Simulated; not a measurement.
**H₄BrN: what a change does to the field gradients**

Base: a COD entry, ions relaxed with PBE at fixed cell.

```
H Br N
1.0
     5.82600    0.00000    0.00000
     0.00000    5.82600    0.00000
     0.00000    0.00000    4.13600
H Br N
8 2 2
Direct
  0.00000 0.14719 0.14395
  0.35281 0.50000 0.14395
  0.00000 0.85281 0.14395
  0.64719 0.50000 0.14395
  0.50000 0.35281 0.85605
  0.85281 0.00000 0.85605
  0.50000 0.64719 0.85605
  0.14719 0.00000 0.85605
  0.00000 0.50000 0.42508
  0.50000 0.00000 0.57492
  0.00000 0.00000 0.00000
  0.50000 0.50000 0.00000
```

Sites (sets of like atoms) are named by element and the number of their first atom in this list.

All values are calculated (DFT, PBE, plane waves and PAW, scalar-relativistic, 420 eV cutoff, Γ-centred 5×5×7 k-points, Fermi–Dirac smearing 0.02 eV), not measured.

Problem. Variant: x and y stretched by 1 %, ions at fixed fractional positions. What happens to the gradients (10²¹ V/m²)?

Solution. 

```
site             atoms  V_zz base  η base  V_zz variant  η variant
   H  1, 2, 3, 4, 5, …       2.67    0.00          2.54       0.00
  Br             9, 10      -3.83    0.00         -4.18       0.00
   N            11, 12     -0.063    0.00         -0.14       0.00
```

The largest change of V_zz is on Br, from -3.83 to -4.18. In per cent, |V_zz| changes by -5 on H, +9 on Br (all sites that start above 0.5).

The lattice is static: at room temperature ammonium may turn and average the couplings of its hydrogen.
For the variant: The atoms aren't relaxed in the changed cell (largest force 0.3 eV/Å).

Of two timed runs behind this (inputs of 12 atoms), the shorter took 12 s of wall time and the longer 24 s, on one thread of Arm Neoverse V1 or Intel Xeon Platinum 8488C (Sapphire Rapids). Launch command: `dft run input.yaml --threads 1 --pin off --max-ram 2560MiB --backend cpu --events-out ev --progress --plain --runs-dir out`. The hosts were shared, so the times are rough. The program was a development build.
